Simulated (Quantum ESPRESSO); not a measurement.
The system is SiC (Moissanite 3C).

```
Si C
1.0
     0.00000    2.17900    2.17900
     2.17900    0.00000    2.17900
     2.17900    2.17900    0.00000
Si C
1 1
Direct
  0.00000 0.00000 0.00000
  0.75000 0.75000 0.75000
```

```yaml
Program: Quantum ESPRESSO 7.5
Task: phonons
Functional: rev-vdW-DF2
Potentials_or_basis: PseudoDojo 0.4.1 SR PBE standard
Cutoff: 1116 eV
Density_cutoff: 4463 eV
k_mesh: 6 × 6 × 6, shifted
Occupations: fermi-dirac, width 0.05 eV
Spin: no spin polarisation
Mixing_beta: 0.5
Most_SCF_iterations: 120
SCF_threshold: 4e-10 Ry
```

The first run showed a gap, so the response started from a second, tighter run with fixed occupations.

The run gives a transverse optical frequency of 791 cm⁻¹, an electronic dielectric constant of 6.90 and Born charges of ±2.71 e.

**Question.** What are the longitudinal frequency and the static dielectric constant?

**Answer.** The longitudinal mode lies at 963 cm⁻¹, 172 cm⁻¹ over the transverse one, and the static constant is 10.21. The two agree with the Lyddane-Sachs-Teller relation: (963/791)² = 1.48 and 10.21/6.90 = 1.48.

Caveat: the cell is more than 3 GPa from zero pressure, which shifts response properties.

Run time: the rev-vdW-DF2 phonon run behind this needed 4.6 min (wall time) on one thread of Arm Neoverse V2. The host was shared with other jobs.
